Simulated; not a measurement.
**Ba4Ta2O9 — ¹⁷O NMR of the central transition**

Cell: a computed structure from the Materials Project (it need not be an observed phase), atoms as given.

```cif
data_Ba4Ta2O9
_symmetry_space_group_name_H-M 'P-3c1'
_symmetry_Int_Tables_number 165
_cell_length_a 6.2648
_cell_length_b 6.2648
_cell_length_c 15.9312
_cell_angle_alpha 90.000
_cell_angle_beta 90.000
_cell_angle_gamma 120.000
loop_
_atom_site_label
_atom_site_type_symbol
_atom_site_symmetry_multiplicity
_atom_site_Wyckoff_symbol
_atom_site_fract_x
_atom_site_fract_y
_atom_site_fract_z
Ba1 Ba 4 d 0.3333 0.6667 0.5322
Ba2 Ba 4 d 0.3333 0.6667 0.7947
Ta Ta 4 c 0.0000 0.0000 0.6525
O13 O 6 f 0.0000 0.7649 0.2500
O14 O 12 g 0.0363 0.7423 0.9025
```

One atom of each set is listed.

The numbers come from a DFT calculation (PBE, plane waves and PAW, scalar-relativistic, 420 eV cutoff, Γ-centred 4×4×2 k-points, Fermi–Dirac smearing 0.02 eV).

¹⁷O has I = 5/2 and Q = -25.58 mb (Pyykkö 2018); at 18.8 T its Larmor frequency is ν₀ = 108.6 MHz. Only the quadrupole interaction is simulated: positions count from each site's isotropic chemical shift, and J coupling is left out, as are shift anisotropy and dipolar coupling, which fast spinning averages.

The O sites: O13 (6 atoms; 2 Ta at 2.14 Å, 2 Ba at 2.56 Å); O14 (12 atoms; 1 Ta at 1.95 Å; also 3 Ba at 2.66–2.97 Å).

Fitted components of the simulated spectrum:

```
component  |C_Q| (MHz)     η
        A         1.01  0.43
        B         2.30  0.43
```

Q: Which site most likely gives which component?

A: By the calculation, A is O14, B is O13. Like point charges on the first shell alone (each adding as 1/d³) would put O14 above O13: the kind of neighbour, the covalent part of each bond and the atoms beyond the first shell count as well.

Without spin–orbit coupling the gradients at and beside Ta can be off by some per cent, at some sites by more.

The run took 65 s of wall time (65 s of CPU time) and 1.2 GiB at its peak, on 1 thread of Arm Neoverse V2 (aarch64; 8 cores open to the job, memory cap 2.5 GiB, no GPU), a shared host with a load of 0.7 a core.
